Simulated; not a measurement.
MgTi under changes of volume

One of the cells (19.076 Å³/atom); the others are scaled copies at fixed shape and fractional positions:

```xyz
2
Lattice="2.8943 0.0000 0.0000 -1.4472 2.5066 0.0000 0.0000 0.0000 5.2589" Properties=species:S:1:pos:R:3 pbc="T T T"
Ti    1.4472    0.8355    2.6295
Mg    0.0000    0.0000    0.0000
```

The cell comes from a database or a generator and needn't be the stable form of this composition.

| Quantity | Value |
| --- | --- |
| Program | unnamed code |
| Functional | PBE |
| Potentials or basis | built-in PAW |
| Cutoff | 420 eV (not typed: the program's choice for these potentials) |
| k mesh | 11 × 11 × 5 |
| Occupations | fermi-dirac, width 0.05 eV |
| Spin | no spin polarisation |

```tsv
volume (Å³/atom)	energy over the lowest point (meV/atom)	pressure (GPa)
17.932	18.22	5.1
18.313	?	?
18.695	2.37	1.8
19.076	0.00	0.4
19.458	0.89	-0.9
19.839	4.75	-2.1
20.221	11.31	-3.2
```

Question: What does the run at 18.313 Å³/atom give?

Answer: Energy over the lowest point 8.32 meV/atom; pressure 3.4 GPa.

Worked out: A Birch-Murnaghan fit of order 3 (a polynomial in V^(-2/3)) to the other rows has its minimum at 19.16 Å³/atom with B0 = V·E''(V) = 67 GPa and B' = 3.8 at fixed shape and positions, which overstates the stiffness. It gives 8.33 meV/atom at 18.313 Å³/atom, against the run's 8.32, and -dE/dV = 3.3 GPa, against 3.4.

Energies are extrapolated to zero smearing.

Time and hardware: 7 timed runs behind this (PBE single point; inputs of 2 atoms) took 1.6 to 2.3 s of wall time each (median 1.9 s), on 2 threads of Arm Neoverse V1. Launch command: `dft run input.yaml --threads 2 --pin off --max-ram 5120MiB --backend cpu --events-out ev --progress --plain --runs-dir out`. The hosts were shared, and the program was a development build.
